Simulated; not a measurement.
This is a single-point calculation with a PAW code on GaAs (Cmc2_1) from a database structure; the level of theory is r2SCAN. The cell was relaxed with r2SCAN and then strained (uniaxial +2.51 % along y, other directions held), with the atoms relaxed again with r2SCAN; k points keep the names of the unstrained zone.

Input file:
```yaml
crystal:
  lattice:
    - [3.9949089357, 0.0, 0.0]
    - [-1.9974544679, 3.546530909, 0.0]
    - [0.0, 0.0, 6.5830331306]
  atoms:
    - { symbol: Ga, position: [0.3326673331, 0.6653346662, 0.9992568936] }
    - { symbol: Ga, position: [0.6673326669, 0.3346653338, 0.4992568936] }
    - { symbol: As, position: [0.3362184225, 0.6724368451, 0.3747431064] }
    - { symbol: As, position: [0.6637815775, 0.3275631549, 0.8747431064] }
kpoints:
  mp_grid: { grid: [12, 12, 4] }
  band_path:
    path:
      - [0.0, 0.0, 0.0]
      - [0.5, 0.0, 0.0]
      - [0.3333333333, 0.3333333333, 0.0]
      - [0.0, 0.0, 0.5]
      - [0.5, 0.0, 0.5]
      - [0.3333333333, 0.3333333333, 0.5]
    npoints: 1
hamiltonian:
  xc: r2scan
scf:
  occupations: { method: fixed }
  n_extra_bands: 5
output:
  forces: true
  stress: true
  eigenvalues: true
  write_density: true
  write_potential: true
  elf: true
  volumetric_format: npy
```

Command: `dft run input.yaml --threads 4 --pin off --max-ram 4608MiB --backend cpu --events-out ev --progress --plain --runs-dir out`.

Q: What wall time did it need on 4 threads of Intel(R) Xeon(R) Processor @ 2.50GHz (Skylake/Cascade Lake) (shared host), and how much host memory at the peak?

A: About 53 s, with a peak of 0.8 GiB.

Output, abridged:
```
Functional definition: r2SCAN
Crystal: 4 atoms, lattice volume = 93.269 Å³
Basis set: ecut = 500 eV, 2355 PW (Γ)
Bands: 33, of which v1, the nominal top of the filled ones, is band 28 counted from 1 (27 counted from 0)
Symmetry: 4 space group operations
Space group: Cmc21 (ITA 36)
k-points: 129 of 576 (time reversal used)
SCF iter   1: HF=-17311.428751 eV  Δρ=8.00e-3  dr2=2.21e-2
SCF iter   2: HF=-17311.444146 eV  Δρ=2.07e-3  dr2=2.35e-3
SCF iter   3: HF=-17311.443925 eV  Δρ=1.78e-3  dr2=1.27e-3
SCF iter   4: HF=-17311.444176 eV  Δρ=3.09e-4  dr2=6.60e-5
SCF iter   5: HF=-17311.444154 eV  Δρ=9.72e-5  dr2=6.40e-6
SCF iter   6: HF=-17311.444161 eV  Δρ=3.49e-5  dr2=1.57e-6
SCF iter   7: HF=-17311.444162 eV  Δρ=9.45e-6  dr2=1.42e-7
SCF iter   8: HF=-17311.444162 eV  Δρ=9.32e-7  dr2=8.84e-10
SCF 1 converged in 8 iterations: F = -17311.444162 eV  dr2 = 8.84e-10
Free energy (F): -17311.444162 eV
Fermi energy:    7.659495 eV
--- Per-component energies (eV) ---
  E_band       = -682.604208
  E_kinetic    = 435.518935
  E_local      = -7945.936903
  E_nonlocal   = -485.608232
  E_hartree    = 3998.529853
  E_xc         = -272.293335
  E_vxc        = -286.536123
  E_paw        = -7704.443390
  E_vpaw       = -412.085676
  E_vtau       = 14.985917
  E_ewald      = -5332.990045
  E_core_change = -4.220955
--- Forces (eV/Å), atoms counted from 1 ---
  atom   1  Ga      0.00000      0.00190    -0.00154
  atom   2  Ga      0.00000    -0.00190    -0.00154
  atom   3  As      0.00000      0.00122      0.00154
  atom   4  As      0.00000    -0.00122      0.00154
--- Stress (GPa, compression-positive) ---
       -1.032939       0.000000       0.000000
        0.000000      -3.375472       0.000000
        0.000000       0.000000      -0.568956
  P = ⅓ Tr σ = -1.6591 GPa (-16.591 kbar)
--- Band table (eV; the first three rows and the last of 129) ---
  k-point 0: bands = […, 0.8828, 6.1930, 6.3906, 7.4861, 7.5056, 7.6595, 8.3874, 8.4725, 11.2714, 11.4356, …]
  k-point 1: bands = […, 1.6402, 5.5851, 6.3484, 6.5402, 7.2582, 7.4232, 8.6779, 9.5814, 11.5198, 11.6685, …]
  k-point 2: bands = […, 3.4003, 3.4003, 6.7589, 6.7589, 6.9411, 6.9411, 9.2401, 9.2401, 12.1348, 12.1348, …]
  k-point 128: bands = […, 1.1496, 1.1496, 4.2762, 4.2762, 5.7141, 5.7141, 10.2065, 10.2065, 12.5882, 12.5882, …]
```

The rows of the band table are 0: (0, 0, 0) = Γ, 1: (0, 0, 1/4), 2: (0, 0, -1/2) = A, 128: (-1/2, 1/4, -1/2).

Levels at the listed points, from bands.tsv (eV from the Fermi energy, bands near the gap, counted from 0):
```tsv
# k_distance	band_23	band_24	band_25	band_26	band_27	band_28	band_29	band_30	band_31
# fermi_ev = 7.659495
# [0, 0, 0] at k_distance = 0.000000
# [0.5, 0, 0] at k_distance = 0.902548
# [0.3333333333, 0.3333333333, 0] at k_distance = 1.417217
# [0, 0, 0.5] at k_distance = 2.551800
# [0.5, 0, 0.5] at k_distance = 3.454348
# [0.3333333333, 0.3333333333, 0.5] at k_distance = 3.969016
# levels_relative_to = fermi_ev
0.000	-1.467	-1.269	-0.173	-0.154	0.000	0.728	0.813	3.612	3.776
0.903	-5.886	-4.138	-2.902	-2.399	-1.345	1.414	2.476	4.054	4.770
1.417	-6.350	-4.580	-3.102	-3.089	-2.824	2.538	4.971	4.991	6.569
2.552	-4.259	-0.901	-0.901	-0.718	-0.718	1.581	1.581	4.475	4.475
3.454	-6.807	-2.259	-2.259	-2.195	-2.195	1.490	1.490	3.236	3.236
3.969	-6.833	-3.872	-3.872	-1.758	-1.758	2.393	2.393	5.119	5.119
```
In order the rows are Γ, M, K, A, L, H.

Planar averages along the third cell vector, from rho_z.tsv and v_z.tsv (valence density with its augmentation; electrostatic potential energy of an electron, of which only differences have a meaning):
```
z (Å)  ρ (e/Å³)  v_es (eV)
 0.00     1.374       2.40
 0.26     0.730       4.33
 0.39     0.407       5.19
 0.66     0.157       7.23
 0.79     0.120       8.37
 1.05     0.094       9.98
 1.18     0.094      10.26
 1.45     0.116       9.88
 1.71     0.174       7.99
 1.84     0.244       7.06
 2.11     0.629       6.25
 2.24     0.953       6.10
 2.50     1.327       4.89
 2.76     0.967       2.61
 2.90     0.855       1.73
 3.16     1.259       1.61
 3.29     1.374       2.40
 3.55     0.730       4.33
 3.69     0.407       5.19
 3.95     0.157       7.23
 4.21     0.101       9.35
 4.34     0.094       9.98
 4.61     0.102      10.25
 4.74     0.116       9.88
 5.00     0.174       7.99
 5.27     0.384       6.49
 5.40     0.629       6.25
 5.66     1.236       5.71
 5.79     1.327       4.89
 6.06     0.967       2.61
 6.19     0.855       1.73
 6.45     1.259       1.61
```

The r2SCAN gap is direct at Γ: 0.73 eV. Edges are sought over the mesh and the listed points. With the atoms held, the mean pressure is -1.66 GPa (compression positive).

The values are computed, spin-unpolarised, and not measurements.

The runs are scalar-relativistic, without spin-orbit coupling.
